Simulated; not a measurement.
## SiC with Ta replacing C: do the settings matter for the field gradients?

Cell: a supercell of SiC (space group P6_3mc) built from a COD entry, with the ions relaxed around the defect (PBE).

Space group Cm (No. 8); a = 10.7214, b = 6.1900, c = 15.1700 Å.

```
site  Wyckoff  site symmetry       x       y       z
 Si1       2a              m  0.4725  0.5000  0.8691
 Si2       4b              1  0.2375  0.8000  0.8945
 Si3       2a              m  0.4994  0.0000  0.8798
 Si5       2a              m  0.5037  0.5000  0.3752
 Si6       4b              1  0.2531  0.7501  0.3744
 Si7       2a              m  0.5045  0.9999  0.3719
 Si9       2a              m  0.3588  0.4999  0.6789
Si10       4b              1  0.0914  0.7535  0.7054
Si11       2a              m  0.3401  0.0000  0.7074
Si13       4b              1  0.4159  0.2527  0.2116
Si14       2a              m  0.1658  0.5000  0.2085
Si16       2a              m  0.1656  0.0000  0.2103
Si17       2a              m  0.3275  0.5000  0.0435
Si18       4b              1  0.0750  0.7557  0.0462
Si19       2a              m  0.3317  0.0000  0.0532
Si21       4b              1  0.4263  0.2436  0.5353
Si22       2a              m  0.1753  0.4999  0.5384
Si24       2a              m  0.1740  0.0000  0.5399
 C25       2a              m  0.4910  0.5000  0.9995
 C26       4b              1  0.2434  0.7598  0.0139
 C27       2a              m  0.4959  0.0000  0.0046
 C29       2a              m  0.5073  0.4999  0.4994
 C30       4b              1  0.2574  0.7515  0.4987
 C31       2a              m  0.5104  0.0000  0.4941
  Ta       2a              m  0.2415  0.5000  0.8064
 C34       4b              1  0.0790  0.7548  0.8335
 C35       2a              m  0.3384  0.9999  0.8323
 C37       4b              1  0.4194  0.2515  0.3346
 C38       2a              m  0.1704  0.4999  0.3323
 C40       2a              m  0.1692  0.0000  0.3339
 C41       2a              m  0.3321  0.5000  0.1685
 C42       4b              1  0.0805  0.7511  0.1699
 C43       2a              m  0.3343  0.0000  0.1745
 C45       4b              1  0.4308  0.2350  0.6581
 C46       2a              m  0.1766  0.4999  0.6614
 C48       2a              m  0.1753  0.0000  0.6652
```

One atom of each set is listed; the run and its k-mesh use a cell of 48 atoms with edges of 6.19, 6.19, 15.17 Å.

Reference run. Level of theory: DFT, PBE, plane waves and PAW, scalar-relativistic, collinear spin, 420 eV cutoff, Γ-centred 4×4×2 k-points, Fermi–Dirac smearing 0.01 eV. Start moments as typed (μB): 1 on each Ta, none on the rest.

(1) The input is changed as follows: `kpoints.mp_grid.grid`: [4, 4, 2] → [3, 3, 2]. What happens to V_zz (10²¹ V/m²) and η?

Answers

(1) 

```json
{"site": "Si1", "V_zz reference": "-4.49", "η reference": "0.36", "V_zz changed": "-4.53", "η changed": "0.38"}
{"site": "Si2", "V_zz reference": "-5.56", "η reference": "0.78", "V_zz changed": "-5.52", "η changed": "0.76"}
{"site": "Si3", "V_zz reference": "-1.05", "η reference": "0.46", "V_zz changed": "-1.02", "η changed": "0.46"}
{"site": "Si10", "V_zz reference": "-1.72", "η reference": "0.50", "V_zz changed": "-1.75", "η changed": "0.51"}
{"site": "Si11", "V_zz reference": "-1.08", "η reference": "0.73", "V_zz changed": "-1.11", "η changed": "0.67"}
{"site": "Si14", "V_zz reference": "-0.38", "η reference": "0.91", "V_zz changed": "-0.39", "η changed": "0.83"}
{"site": "Si19", "V_zz reference": "-0.95", "η reference": "0.02", "V_zz changed": "-0.92", "η changed": "0.08"}
{"site": "Si22", "V_zz reference": "1.23", "η reference": "0.26", "V_zz changed": "1.26", "η changed": "0.25"}
{"site": "C30", "V_zz reference": "0.13", "η reference": "0.74", "V_zz changed": "0.13", "η changed": "0.64"}
{"site": "Ta", "V_zz reference": "37.0", "η reference": "0.76", "V_zz changed": "36.3", "η changed": "0.76"}
{"site": "C34", "V_zz reference": "0.63", "η reference": "0.35", "V_zz changed": "0.62", "η changed": "0.39"}
{"site": "C35", "V_zz reference": "1.20", "η reference": "0.69", "V_zz changed": "1.20", "η changed": "0.72"}
```

The largest change of V_zz is on Ta, from 37.0 to 36.3. In per cent, |V_zz| changes by -1 to +1 on Si, -2 on Ta (all sites that start above 2). The table leaves out 24 of the 36 sites, with |V_zz| up to 6.32; their tensors move by 0.03 at most along any direction. The statements above cover all sites. The absolute magnetisation of the cell goes from 0.1 to 0.6 μB. In the changed run the k-mesh is coarser than the standard one, so its values aren't converged ones.

On the reference run: The defect repeats with the cell of 48 atoms, so it feels its images: sites between two images don't show the values beside a lone defect, and zeros or small values of η there can come from the images' arrangement. C and Si carry a gradient in the pure host already, so the values there aren't the defect's effect alone. The centre was started off its lattice site, so that it could distort. The defect cell has no gap above 0.1 eV on its mesh, so the values can hang on the smearing and the k-mesh. Without spin–orbit coupling the gradients at and beside Ta can be off by some per cent, at some sites by far more. With these PAW files V_zz is typically within 2 to 3 % of all-electron values, but misses above 10 % occur on Ta. The cell keeps the host's lattice, and with the defect in it the PBE pressure is 7 GPa. The run lost most of its start moments on Ta; a state with other moments may lie lower.

Of two timed runs behind this (inputs of 48 atoms), the shorter took 2.1 min of wall time and the longer 34 min, on 4 threads of Arm Neoverse V1. Launch command: `dft run input.yaml --threads 4 --pin off --max-ram 10240MiB --backend cpu --events-out ev --progress --plain --runs-dir out`. The machines were shared, so the times are rough. The program was a development build.
